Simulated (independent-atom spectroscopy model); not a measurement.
Calculated thin-foil intensities (RBEB ionisation, xraylib yields and rates) for an ideal detector. Only a fixed set of main lines is modelled (Kα, Kβ; from Sc Lℓ, Lη, Lα, Lβ1-4,6,15, Lγ1-3; from Gd Mα and Mβ, which are rough), and Siegbahn partners within 80 eV are merged at their weighted mean. Lines under 0.5 % are left out. Conditions: 200 keV beam, spectrum up to 20 keV.

Q: Every element of the compound shows at least one peak. Which elements are present, and in what ratio?

```
energy (keV)  relative intensity
       0.677               100.0
       2.253                 2.3
       2.382                0.69
       2.558                61.9
       2.683                22.4
       2.755                 5.1
       2.836                 3.4
       2.965                 1.3
       3.181                0.86
      19.150                 8.4
      19.279                15.9
```

In this model the signal per atom, relative to the largest, is 0.538 for the peak at 0.677, 1.00 for the peak at 2.558.

A: RuF₃. Assignments: 0.677 F Kα1,2, 2.253 Ru Lℓ, 2.382 Ru Lη, 2.558 Ru Lα1,2, 2.683 Ru Lβ1, 2.755 Ru Lβ3,4, 2.836 Ru Lβ2,15, 2.965 Ru Lγ1, 3.181 Ru Lγ2,3, 19.150 Ru Kα2, 19.279 Ru Kα1. Intensity over signal per atom gives F 100.0/0.538 ≈ 190, Ru 61.9/1.00 ≈ 62, in the ratio 3 : 1.
